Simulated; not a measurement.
Input and command of a calculation (plane waves; scalar-relativistic PAW potentials unless the input names others):

```yaml
crystal:
  lattice:
    - [2.5488057606, -2.5488057606, 0.0]
    - [2.5488057606, 0.0, -2.5488057606]
    - [6.8296623288, 6.8296623288, 6.8296623288]
  atoms:
    - { symbol: Hf, position: [0.0, 0.0, 0.6220065293] }
    - { symbol: Hf, position: [0.3333333333, 0.3333333333, 0.3732088935] }
    - { symbol: Hf, position: [0.6666666667, 0.6666666667, 0.1244112578] }
    - { symbol: O, position: [0.6666666667, 0.6666666667, 0.3110094846] }
    - { symbol: O, position: [1.0, 0.0, 0.0622118488] }
    - { symbol: O, position: [0.3333333333, 0.3333333333, 0.5598071203] }
    - { symbol: O, position: [0.6666666667, 0.6666666667, 0.6842059382] }
    - { symbol: O, position: [1.0, 1.0, 0.4354083025] }
    - { symbol: O, position: [0.3333333333, 0.3333333333, 0.1866106667] }
basis:
  ecutwfc: 420
kpoints:
  mp_grid: { grid: [7, 7, 3] }
hamiltonian:
  xc: pbe
  hubbard: { sites: [{ species: Hf, l: d, u_eff: 20.0 }] }
scf:
  occupations: { method: gaussian, width: 0.05 }
  max_iter: 50
output:
  forces: true
  eigenvalues: true
  stress: true
```

```bash
dft run input.yaml --threads 2 --pin off --max-ram 5120MiB --backend cpu --events-out ev --progress --plain --runs-dir out
```

Abridged log:
```
Basis set: ecut = 420 eV, 2571 PW (Γ), exchange–correlation on 50×50×160 points (8 copies of the dense FFT grid, shifted against one another)
Bands: 69, of which v1, the nominal top of the filled ones, is band 57 counted from 1 (56 counted from 0)
Symmetry: 12 space group operations
k-points: 20 of 147
SCF iter   1: F=—  HF=-50543.860447 eV  |F-HF|=—  |Δ(HF+E_count)|=         —  Δρ=9.17e-2  dr2=1.08e1  ethr=3.10e-3  ⟨swp⟩=6.3  Hψ=4672  notcnv=0  defer=7
SCF iter   2: F=—  HF=-50543.349444 eV  |F-HF|=—  |Δ(HF+E_count)|=   5.11e-1  Δρ=4.37e-2  dr2=1.62e0  ethr=3.10e-3  ⟨swp⟩=3.2  Hψ=2689  notcnv=0  defer=143
SCF iter   3: F=—  HF=-50543.918787 eV  |F-HF|=—  |Δ(HF+E_count)|=   5.69e-1  Δρ=1.55e-2  dr2=3.39e-1  ethr=1.42e-3  ⟨swp⟩=3.7  Hψ=2493  notcnv=0  defer=141
SCF iter   4: F=—  HF=-50544.019344 eV  |F-HF|=—  |Δ(HF+E_count)|=   1.01e-1  Δρ=4.06e-3  dr2=1.71e-2  ethr=2.98e-4  ⟨swp⟩=4.0  Hψ=2670  notcnv=0  defer=141
SCF iter   5: F=—  HF=-50544.035165 eV  |F-HF|=—  |Δ(HF+E_count)|=   1.58e-2  Δρ=2.80e-3  dr2=8.53e-3  ethr=1.50e-5  ⟨swp⟩=3.6  Hψ=2990  notcnv=0  defer=140
SCF iter   6: F=—  HF=-50544.034614 eV  |F-HF|=—  |Δ(HF+E_count)|=   5.51e-4  Δρ=5.14e-4  dr2=4.05e-4  ethr=7.48e-6  ⟨swp⟩=2.8  Hψ=2329  notcnv=0  defer=139
SCF iter   7: F=—  HF=-50544.035215 eV  |F-HF|=—  |Δ(HF+E_count)|=   6.01e-4  Δρ=3.65e-4  dr2=1.49e-4  ethr=3.55e-7  ⟨swp⟩=2.9  Hψ=2490  notcnv=0  defer=139
SCF iter   8: F=—  HF=-50544.035211 eV  |F-HF|=—  |Δ(HF+E_count)|=   3.91e-6  Δρ=1.50e-4  dr2=1.70e-5  ethr=1.31e-7  ⟨swp⟩=2.0  Hψ=2340  notcnv=0  defer=139
SCF iter   9: F=—  HF=-50544.035216 eV  |F-HF|=—  |Δ(HF+E_count)|=   5.34e-6  Δρ=3.86e-5  dr2=1.82e-6  ethr=1.49e-8  ⟨swp⟩=2.0  Hψ=2436  notcnv=0  defer=139
SCF iter  10: F=—  HF=-50544.035220 eV  |F-HF|=—  |Δ(HF+E_count)|=   3.58e-6  Δρ=2.76e-5  dr2=7.73e-7  ethr=1.60e-9  ⟨swp⟩=3.0  Hψ=2602  notcnv=0  defer=139
SCF iter  11: F=—  HF=-50544.035220 eV  |F-HF|=—  |Δ(HF+E_count)|=   9.93e-8  Δρ=1.41e-5  dr2=1.98e-7  ethr=6.78e-10  ⟨swp⟩=3.0  Hψ=2450  notcnv=0  defer=139
SCF iter  12: F=-50544.035220 eV  HF=-50544.035220 eV  |F-HF|=1.97e-8  |Δ(HF+E_count)|=   3.10e-8  Δρ=2.99e-6  dr2=1.29e-8  ethr=8.77e-11  ⟨swp⟩=17.1  Hψ=7901  notcnv=0
SCF 1 converged in 12 iterations: F = -50544.035220 eV  dr2 = 1.29e-8
SCF converged after 12 iterations
Free energy (F): -50544.035220 eV
Harris-Foulkes:  -50544.035220 eV  (|F-HF|=1.97e-8)
Internal energy: -50544.035220 eV  (E = F + TS)
E sigma→0 (E₀):  -50544.035220 eV
Fermi energy:    13.389119 eV
--- Forces (eV/Å), atoms counted from 1 ---
  atom   1  Hf     0.75537785     0.75537785     0.75537785
  atom   2  Hf     0.00000000     0.00000000     0.00000000
  atom   3  Hf    -0.75537785    -0.75537785    -0.75537785
  atom   4  O     -0.09047970    -0.09047970    -0.09047970
  atom   5  O     -0.90333915    -0.90333915    -0.90333915
  atom   6  O     -0.16563422    -0.16563422    -0.16563422
  atom   7  O      0.90333915     0.90333915     0.90333915
  atom   8  O      0.09047970     0.09047970     0.09047970
  atom   9  O      0.16563422     0.16563422     0.16563422
--- Stress (GPa, compression-positive) ---
       21.827088       0.036489       0.036489
        0.036489      21.827088       0.036489
        0.036489       0.036489      21.827088
  P = ⅓ Tr σ = 21.8271 GPa (218.271 kbar)
Occupation matrices written to <dir>
```

What should be changed?

The fault is an enormous or negative U (hamiltonian.hubbard: not typed → {"sites": [{"species": "Hf", "l": "d", "u_eff": 20.0}]}, the first being the value of the sound run). Setting it back cures it. The run converged all the same, with an energy at zero smearing 4.3 eV/atom above the reference's (the Hamiltonian itself differs), pressure 21.83 GPa, largest force 1.565 eV/Å, gap on the mesh 3.57 eV, so convergence alone doesn't show that an input is right. A reference run from the same start on usual settings converged with pressure -6.82 GPa, largest force 0.899 eV/Å, gap on the mesh 4.19 eV.

It took 11 s on 2 threads of Intel(R) Xeon(R) Platinum 8375C CPU @ 2.90GHz (Ice Lake), on a shared host, peak memory 0.63 GiB.